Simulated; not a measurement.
# Ti: the effect of functional

Crystal: Ti.

```
CELL_PARAMETERS angstrom
4.56737 0.00000 0.00000
-2.28369 3.95546 0.00000
0.00000 0.00000 2.82624
ATOMIC_POSITIONS crystal
Ti 0.66667 0.33333 0.50000
Ti 0.33333 0.66667 0.50000
Ti 0.00000 0.00000 0.00000
```

This isn't the form of Ti at room conditions, which is hcp.

Alike in all runs:

* Program: an electronic-structure code
* Task: band structure
* Potentials or basis: all-electron LAPW, scalar-relativistic
* Basis error allowed: 0.002 eV/atom
* k mesh: 7 × 7 × 9
* Occupations: fermi-dirac, width 0.05 eV
* Spin: no spin polarisation

| functional | cutoff | pressure (GPa) |
| --- | --- | --- |
| PBEsol | 242 eV (chosen from the basis error) | ? |
| LDA | 241 eV (chosen from the basis error) | -8.0 |
| r2SCAN | 242 eV (chosen from the basis error) | -0.1 |

**Question.** What does the run with functional PBEsol give?

**Answer.** Pressure -3.7 GPa.

Wall-clock times with 3 atoms in the input: LDA band structure, 9.6 s; PBEsol band structure, 10 s; r2SCAN band structure, 12 s. They ran on 2 threads of Arm Neoverse V2. Each time covers all that its run computed. The hosts were shared, and the program was a development build.
